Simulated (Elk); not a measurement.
# Deep levels in TiAg

```
CELL_PARAMETERS angstrom
2.90381 0.00000 0.00000
0.00000 2.90381 0.00000
0.00000 0.00000 8.13270
ATOMIC_POSITIONS crystal
Ti 0.00000 0.50000 0.88349
Ti 0.50000 0.00000 0.11651
Ag 0.00000 0.50000 0.37325
Ag 0.50000 0.00000 0.62675
```

Atom numbers follow the list: Ti1, Ti2, Ag3, Ag4.

Conventional cell: a = 2.904 Å, b = 2.904 Å, c = 8.133 Å, α = 90.00°, β = 90.00°, γ = 90.00°. Around Ti (atom 1) lie 8 Ti at 2.79 to 2.90 Å and 4 Ag at 2.93 Å. Ag (atom 3) is surrounded by 8 Ag at 2.90 to 2.91 Å and 4 Ti at 2.93 Å.

The cell is the one relaxed in the Materials Project (mp-1017985), not relaxed further here; entries there can be hypothetical.

Level of theory: DFT, PBE, all-electron APW+lo, Dirac cores, scalar-relativistic bands (Elk 11.2.3 with local patches).

Settings: a Γ-centred 10×10×4 k mesh, Fermi–Dirac smearing of 0.0816 eV, R·Kmax = 8 on the mean sphere radius, lmax = 10, no spin polarisation; no run of a second program bears this one out, and levels, gaps and moments can depend on Elk's basis and start.

Levels are Kohn–Sham eigenvalues in eV below the Fermi level. Cores are solved by the Dirac equation on point nuclei, without Breit or QED terms; the bands are scalar-relativistic. These are initial-state values: measured binding energies are usually larger (except deep s levels of the heaviest atoms), while splittings and shifts carry over better.

Ti1 (sphere radius 2.33 bohr, 20.18 e inside): 1s 4862.3, 2s 531.16, 2p1/2 442.32, 2p3/2 436.55

Question: List the core levels of Ag3.

Answer: 1s 25313.5, 2s 3724.1, 2p1/2 3460.5, 2p3/2 3285.2, 3s 680.69, 3p1/2 575.86, 3p3/2 544.91, 3d3/2 359.40, 3d5/2 353.17.

Question: What are the spin–orbit splittings of the core shells of Ti1?

Answer: 2p 5.8 eV.

Cost: the Elk run behind this (4 atoms in its input) took 4 min of wall time on one thread (processor not recorded).
